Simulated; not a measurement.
## Gradients around a point defect in SnO with Zn replacing Sn

Defect: Zn replacing Sn, neutral cell, 32 atoms; a supercell of SnO (space group P4/nmm) built from a computed structure from the Materials Project (it need not be an observed phase), with the ions relaxed around the defect (PBE).

Space group P4mm (No. 99); a = 7.6274, c = 9.7738 Å.

```csv
site,Wyckoff,site symmetry,x,y,z
Zn,1a,4mm,0.0000,0.0000,0.0607
Sn2,1a,4mm,0.0000,0.0000,0.6238
Sn3,2c,2mm.,0.0000,0.5000,0.1234
Sn4,2c,2mm.,0.0000,0.5000,0.6207
Sn7,1b,4mm,0.5000,0.5000,0.1253
Sn8,1b,4mm,0.5000,0.5000,0.6168
Sn9,4d,..m,0.2478,0.7522,0.3804
Sn10,4d,..m,0.2519,0.7481,0.8846
O17,4e,.m.,0.2532,0.0000,0.0005
O18,4e,.m.,0.2492,0.0000,0.5035
O19,4f,.m.,0.2518,0.5000,0.0055
O20,4f,.m.,0.2491,0.5000,0.4969
```

One atom of each set is listed.

Method: Kohn–Sham DFT, PBE, plane waves and PAW, scalar-relativistic, 420 eV cutoff, Γ-centred 3×3×2 k-points, Fermi–Dirac smearing 0.01 eV.

V_zz is the principal component of the electric field gradient with the largest magnitude, η = (V_xx − V_yy)/V_zz and C_Q = eQV_zz/h.

Moments used: Q(67Zn) = 122.0 mb; Q(17O) = -25.58 mb. A dash for C_Q marks nuclei without such a moment.

The last gradient column comes from a run on the pure host: its own cell of 4 atoms at the same lattice, PBE, 9×9×7 k-points, ions relaxed with PBE. Small differences can come from the two k-meshes.

(1) List the sites by distance from the defect with their parameters.

Results:

(1) The run is not spin-polarised.

| site | atoms alike | distance (Å) | V_zz (10²¹ V/m²) | η | C_Q (MHz) | V_zz (η) in the pure host |
| --- | --- | --- | --- | --- | --- | --- |
| Zn | 1 | 0.00 | 15.01 | 0.00 | 44.3 | Sn -17.60 (0.00) |
| O17 | 4 | 2.02 | 0.73 | 0.31 | -0.454 | 0.48 (0.00) |
| Sn10 | 4 | 3.22 | -17.05 | 0.06 | – | -17.60 (0.00) |
| Sn3 | 2 | 3.86 | -17.87 | 0.01 | – | -17.60 (0.00) |
| Sn9 | 4 | 4.11 | -17.65 | 0.03 | – | -17.60 (0.00) |
| Sn2 | 1 | 4.27 | -17.97 | 0.00 | – | -17.60 (0.00) |
| Sn4 | 2 | 5.75 | -17.41 | 0.16 | – | -17.60 (0.00) |
| O20 | 4 | 6.03 | -0.64 | 0.75 | 0.396 | 0.48 (0.00) |
| Sn8 | 1 | 6.92 | -17.21 | 0.00 | – | -17.60 (0.00) |

The nearest sites are listed, then the nearest (where missing) and the farthest of each element, and those where the tensor moves most: 9 of 12 sites, with |V_zz| up to 18.56 on the others.

Against the pure host, among the host's own atoms, the gradient tensor moves most on Sn4 at 5.75 Å, by 1.48 along its most changed direction (V_zz from -17.60 to -17.41); on Sn8, the farthest listed (6.92 Å), it moves by 0.39. On O20 the largest value lies along another axis than in the host, so the two V_zz can't be compared directly.

The impurity has 4 O at 2.02 Å. It stands 0.6 Å off the host's site.

The defect repeats with the cell of 32 atoms, so it feels its images. Sn3, Sn4, O20 and Sn8 lie about as near to a second image as to the first, so V_zz and η there (zeros too) aren't those beside a lone defect. The relaxation keeps the site symmetry 4mm of the start, so the impurity can move only along its axis; a start off the site could end lower. Without spin–orbit coupling (the program notes it for Sn) the gradients can shift by some per cent, and by up to a factor of two as the program warns. With a gap of 0.5 eV on this mesh, small gradients can still move by 0.1 × 10²¹ V/m² or more as the k-mesh gets denser.

Cost: of two timed runs behind this (inputs of 4 to 32 atoms), the shorter took 38 s of wall time and the longer 8.2 min, on one thread of Arm Neoverse N1 or Arm Neoverse V1. Launch command: `dft run input.yaml --threads 1 --pin off --max-ram 3072MiB --backend cpu --events-out ev --progress --plain --runs-dir out`. The machines were shared, and the program was a development build.
